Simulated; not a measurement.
Pa:

```
CELL_PARAMETERS angstrom
-1.96250 1.96250 1.61900
1.96250 -1.96250 1.61900
1.96250 1.96250 -1.61900
ATOMIC_POSITIONS crystal
Pa 0.00000 0.00000 0.00000
```

- Program: an electronic-structure code
- Task: single point
- Functional: PBEsol
- Potentials or basis: all-electron LAPW, scalar-relativistic
- Cutoff: 207 eV (chosen from the basis error)
- Basis error allowed: 0.001 eV/atom
- k mesh: 11 × 11 × 11
- Occupations: fermi-dirac, width 0.05 eV
- Spin: no spin polarisation

On this cell: pressure -6.0 GPa; band gap on the k mesh none (metal or under the smearing width).

The same run follows on a disturbed copy (cell strained at random at fixed volume):

```xyz
1
Lattice="-1.9488 1.8970 1.5739 1.9781 -1.9804 1.7104 1.9455 1.9771 -1.6749" Properties=species:S:1:pos:R:3 pbc="T T T"
Pa   -0.0725   -0.0498   -0.0540
```

Task: What does the disturbed cell give?

Result: The energy (extrapolated to zero smearing) moves by +24.0 meV/atom; pressure -5.8 GPa; band gap on the k mesh none (metal or under the smearing width).

Stress tensor (GPa, compression positive):
```
-3.31 -0.13 -1.30
-0.13 -4.30  3.13
-1.30  3.13 -9.76
```

Caveats: an open f shell can end in a state above the lowest; spin-orbit coupling is left out, which moves the levels of the heavy elements.

Cost: of two timed runs behind this (PBEsol single point), the shorter needed 12 s of wall time and the longer 55 s, on 2 threads of Arm Neoverse V1. Launch command: `dft run input.yaml --threads 2 --pin off --max-ram 6144MiB --backend cpu --events-out ev --progress --plain --runs-dir out`. The hosts were shared, so the times are rough. The program was a development build.
